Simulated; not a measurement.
**Calculated ³⁹K NMR of the central transition for KNbF6**

Cell: a computed structure from the Materials Project (it need not be an observed phase), atoms as given.

```cif
data_KNbF6
_symmetry_space_group_name_H-M 'P4_2/mcm'
_symmetry_Int_Tables_number 132
_cell_length_a 5.2651
_cell_length_b 5.2651
_cell_length_c 9.6203
_cell_angle_alpha 90.000
_cell_angle_beta 90.000
_cell_angle_gamma 90.000
loop_
_atom_site_label
_atom_site_type_symbol
_atom_site_symmetry_multiplicity
_atom_site_Wyckoff_symbol
_atom_site_fract_x
_atom_site_fract_y
_atom_site_fract_z
K K 2 d 0.5000 0.5000 0.2500
Nb Nb 2 a 0.0000 0.0000 0.5000
F5 F 8 o 0.1840 0.8160 0.3593
F9 F 4 j 0.2605 0.7395 0.0000
```

One atom of each set is listed.

The numbers come from a DFT calculation (r2SCAN, plane waves and PAW, scalar-relativistic, 500 eV cutoff, Γ-centred 4×4×2 k-points, Fermi–Dirac smearing 0.02 eV).

³⁹K has I = 3/2 and Q = 60.30 mb (Pyykkö 2018); at 7.05 T its Larmor frequency is ν₀ = 14.0 MHz. Only the quadrupole interaction is simulated: positions count from each site's isotropic chemical shift, and J coupling is left out, as are shift anisotropy and dipolar coupling, which fast spinning averages.

Task: What does the ³⁹K spectrum (fast magic-angle spinning) show for each site?

Result: 

| site | first shell | C_Q (MHz) | η | P_Q (MHz) | δ_QIS (ppm) | breadth (kHz) |
| --- | --- | --- | --- | --- | --- | --- |
| K | 8 F at 2.58–2.99 Å | 1.12 | 0.00 | 1.12 | -160 | 4.80 |

δ_QIS = −(ν_Q²/30ν₀²)[I(I+1) − 3/4](1 + η²/3) × 10⁶ ppm with ν_Q = 3|C_Q|/[2I(2I−1)]; it falls as 1/B₀² in ppm, and the breadth as 1/B₀ in kHz.

An axis of threefold or higher order runs through K, so V_zz lies along it and η is zero.

The largest force is 0.8 eV/Å, so the atoms aren't at the calculated equilibrium and relaxing them would move these values.

The run behind this (16 atoms in its input) took 50 s on one thread of Arm Neoverse V1. Launch command: `dft run input.yaml --threads 1 --pin off --max-ram 2560MiB --backend cpu --events-out ev --progress --plain --runs-dir out`. The host was shared, so the time is rough. The program was a development build.
